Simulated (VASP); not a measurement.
The system is CdCu2GeSe4.

```xyz
8
Lattice="-2.8741 2.8741 5.5267 2.8741 -2.8741 5.5267 2.8741 2.8741 -5.5267" Properties=species:S:1:pos:R:3 pbc="T T T"
Cd    0.0000    0.0000    0.0000
Se    1.3192   -1.3192    4.0488
Se    1.3192    1.3192    7.0045
Se   -1.3192    1.3192    4.0488
Se    1.5549    1.5549    1.4778
Ge    0.0000    0.0000    5.5267
Cu    0.0000    2.8741    2.7633
Cu    2.8741    0.0000    2.7633
```

| Property | Result |
| --- | --- |
| Program | VASP 6.6.1 |
| Task | relaxation of cell and atoms |
| Functional | PBEsol |
| Potentials or basis | VASP PAW PBE potentials, release 64 (Cd, Se, Ge_d, Cu) |
| Cutoff | 600 eV |
| k mesh | 6 × 6 × 6 |
| Occupations | gaussian, width 0.02 eV |
| Spin | no spin polarisation |

At the start: pressure -0.1 GPa; volume 22.83 Å³/atom.

How do energy, volume and symmetry change on relaxing?

Over 10 steps the energy falls by 4.9 meV/atom and the volume is 22.70 Å³/atom (-0.6 %); space group I-42m (No. 121, to 0.05 Å).

The path:
```
step  energy change (eV)  largest force (eV/Å)  pressure (GPa)  volume (Å³)
   1              0.0000                0.4561           -0.07       182.61
   2             -0.0299                0.2134           -0.11       182.33
   3             -0.0388                0.0118           -0.11       182.08
   4             -0.0388                0.0062           -0.15       182.07
   5             -0.0388                0.0093           -0.15       182.06
   6             -0.0389                0.0075            0.13       181.37
   7             -0.0390                0.0084            0.00       181.69
   8             -0.0390                0.0080           -0.02       181.64
   9             -0.0389                0.0079            0.10       181.51
  10             -0.0390                0.0081            0.01       181.59
```

Final structure:
```
CELL_PARAMETERS angstrom
-2.86524 2.86524 5.52989
2.86524 -2.86524 5.52989
2.86524 2.86524 -5.52989
ATOMIC_POSITIONS crystal
Cd 0.00000 0.00000 0.00000
Se 0.13052 0.59563 0.00000
Se 0.86948 0.86948 0.46511
Se 0.59563 0.13052 0.00000
Se 0.40437 0.40437 0.53489
Ge 0.50000 0.50000 0.00000
Cu 0.75000 0.25000 0.50000
Cu 0.25000 0.75000 0.50000
```

Caveat: the PAW data sets were made with another functional, which shifts forces and pressure a little; the run has no spin polarisation.

Cost: the PBEsol cell relaxation behind this (8 atoms in its input) needed 8.4 min of wall time on 4 MPI ranks of Intel Xeon 6975P-C (Granite Rapids). The command was `mpirun -np 4 vasp_std > vasp.out`. The host was shared with other jobs, which can slow a run.
